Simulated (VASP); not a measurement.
# AgBr: restarted molecular dynamics, 2 variants

AgBr, Fm-3m (no. 225), 8 atoms in the cell. PBE, molecular dynamics; PAW potentials Ag, Br (PBE set).

| Restart from | Temperature at the end (K) | The same without a restart (K) | Potential energy at the end (eV/atom) | The same without a restart (eV/atom) | Electronic steps in the first step after the restart | Time (s) |
|---|---|---|---|---|---|---|
| CONTCAR with velocities, WAVECAR read | 462.0 | 462.0 | -2.41645 | -2.41644 | 4 | 198 |
| CONTCAR with velocities, no WAVECAR | 462.0 | 462.0 | -2.41645 | -2.41644 | 13 | 188 |

Limits: 180 fs of 8 atoms are too short for converged averages.

## Input of the first row

INCAR.step1:
```
SYSTEM = AgBr
GGA = PE
PREC = Normal
ENCUT = 250
EDIFF = 1E-6
NELMIN = 4
NELM = 60
ALGO = Normal
LREAL = Auto
LASPH = .True.
ISMEAR = 0
SIGMA = 0.05
ISYM = 0
LWAVE = .True.
LCHARG = .False.
IBRION = 0
NSW = 30
POTIM = 3.0
TEBEG = 1000
ISIF = 2
RANDOM_SEED = 187819 0 0
MDALGO = 2
SMASS = -3
KPAR = 2
```

INCAR.step2, as INCAR.step1 but for:
```
- LWAVE = .True.
+ LWAVE = .False.
```

KPOINTS:
```
k-points
0
Monkhorst-Pack
  2 2 2
```

POSCAR.step1:
```
AgBr
1.0
    5.7403000000      0.0000000000      0.0000000000
    0.0000000000      5.7403000000      0.0000000000
    0.0000000000      0.0000000000      5.7403000000
Ag Br
4 4
Direct
    0.0000000000      0.0000000000      0.0000000000
    0.0000000000      0.5000000000      0.5000000000
    0.5000000000      0.0000000000      0.5000000000
    0.5000000000      0.5000000000      0.0000000000
    0.5000000000      0.0000000000      0.0000000000
    0.5000000000      0.5000000000      0.5000000000
    0.0000000000      0.0000000000      0.5000000000
    0.0000000000      0.5000000000      0.0000000000
```

Commands (each step's output is kept before the next begins):
```
cat potpaw_PBE.64/Ag/POTCAR potpaw_PBE.64/Br/POTCAR > POTCAR
cp INCAR.step1 INCAR
cp POSCAR.step1 POSCAR
mpirun -np 2 vasp_std > vasp.out
cp CONTCAR POSCAR
cp INCAR.step2 INCAR
mpirun -np 2 vasp_std > vasp.out
```

Changes of the last row against the first:
```
(step 1)
- LWAVE = True
+ LWAVE = False
```

VASP 6.6.1 took 198 s on 2 cores (AMD EPYC 7R13 (Zen 3)), a shared host.
